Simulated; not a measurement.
Runs of the program on FeO. The structure is monoclinic, space group C2/m (No. 12). The conventional cell has a = 5.365 Å, b = 3.049 Å, c = 5.275 Å, α = 90.00°, β = 92.55°, γ = 90.00°. Around Fe (site symmetry 2/m) lie 6 O at 2.17 to 2.21 Å. Fe (site symmetry 2/m) is surrounded by 6 O at 2.19 to 2.30 Å. Around O (site symmetry m) lie 6 Fe at 2.17 to 2.30 Å. The cell comes from a database or a generator and needn't be the stable form of this composition.

```csv
task,level,cutoff (eV),basis error allowed,pressure (GPa),moment (μB),largest force (eV/Å)
band structure,PBEsol,319,0.002 eV/atom,-20.8,0.06,0.18
single point,PBEsol,345,0.001 eV/atom,-20.8,0.06,0.18
band structure,LDA,319,0.002 eV/atom,(b),0.05,0.17
band structure,r2SCAN,319,0.002 eV/atom,-13.7,(a),-
```

Alike in all rows: potentials or basis all-electron LAPW, scalar-relativistic; spin collinear, ferromagnetic start; cell as given; k mesh 10 × 10 × 5; smearing fermi-dirac 0.05 eV.

Q: Estimate the missing entries.

A: (a) 8.00; (b) -27.6.

Caveats: so large a pressure means that the cell lies far from this level's equilibrium, or that cutoff or potentials fall short (some runs); only a ferromagnetic start was run, and an antiferromagnetic order may lie lower in energy (some runs).

Not every run made on this cell is shown here.

Wall-clock times with 4 atoms in the input: LDA band structure, 56 s; PBEsol band structure, 58 s; PBEsol single point, 86 s; r2SCAN band structure, 3.6 min. They ran on 4 threads of Arm Neoverse V1 or Arm Neoverse V2. Each time covers all that its run computed. The hosts were shared, and the program was a development build.
